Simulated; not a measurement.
**TlCNO: what symmetry allows forces and stress to be**

```
Tl C N O
1.0
    -3.54866    3.08386    3.09367
     3.54866   -3.07821    3.08803
     3.54866    3.07821   -3.08803
Tl C N O
2 2 2 2
Cartesian
  0.1219 -0.0077 1.3887
  3.4268 -0.0077 1.3887
  -1.7743 3.1968 1.6443
  1.7743 3.1250 1.5587
  -1.7743 2.0272 2.3575
  5.3230 0.8126 -0.5797
  1.7743 0.8174 3.8953
  1.7743 2.3718 0.7212
```

The calculation used DFT PBE+D3(BJ), scalar-relativistic, plane waves, PAW.

Plane waves to 420 eV, a k mesh through Γ of 6×6×6 on the computed 8-atom cell and Gaussian smearing (0.02 eV); no spin polarisation.

This distorted cell has space group Cm, with 2 operations.

Question: Without a calculation: in which directions can each atom feel a force?

Answer: A force must be left unchanged by every operation that keeps its atom in place, so it lies in the space that those operations leave fixed. Atoms that the group maps onto each other feel forces of one size.
| atom | site symmetry | operations at the site | equivalent to atom | allowed force (Cartesian) |
| --- | --- | --- | --- | --- |
| Tl1 | 1 | 1 | 1 | any direction |
| Tl2 | 1 | 1 | 1 | any direction |
| C3 | m | 2 | 3 | in the plane normal to (1.00, 0.00, 0.00) |
| C4 | m | 2 | 4 | in the plane normal to (1.00, 0.00, 0.00) |
| N5 | m | 2 | 5 | in the plane normal to (1.00, 0.00, 0.00) |
| N6 | m | 2 | 6 | in the plane normal to (1.00, 0.00, 0.00) |
| O7 | m | 2 | 7 | in the plane normal to (1.00, 0.00, 0.00) |
| O8 | m | 2 | 8 | in the plane normal to (1.00, 0.00, 0.00) |

That leaves 15 independent force components of 24, tied by 2 conditions that the forces sum to zero, so 13 remain. A relaxation in this cell that keeps the symmetry moves the atoms in these directions alone.

Question: And the stress tensor?

Answer: It must be invariant under the point group, which leaves 4 independent components: xz, xy vanish.

Question: Do the computed values obey this?

Answer: Yes. Forces (eV/Å):
```
Tl1  -0.398   0.082   0.024
Tl2   0.398   0.082   0.024
C3    0.000 -15.558  11.680
C4    0.000   6.168   7.482
N5    0.000   6.776  -2.797
N6    0.000  -0.813  -1.262
O7    0.000   8.697  -8.781
O8    0.000  -5.434  -6.371
```

Stress (GPa, compression positive, xx yy zz yz xz xy): 5.57 6.83 15.87 1.42 0.00 0.00. The program imposes the same operations on density, forces and stress, so this confirms the analysis and is no independent test of the calculation.

Spin–orbit coupling is left out, which can shift energies with elements as heavy as these. Some atoms are far too close here, so the PAW spheres overlap strongly and the numbers are rough. An atom lies near a switch of its D3 coefficient C6 between reference coordination numbers, so the dispersion energy changes steeply there and can make or shift the minimum.

Cost: 1 run of about 0.41 core-minutes, on Arm Neoverse V2 (shared hosts).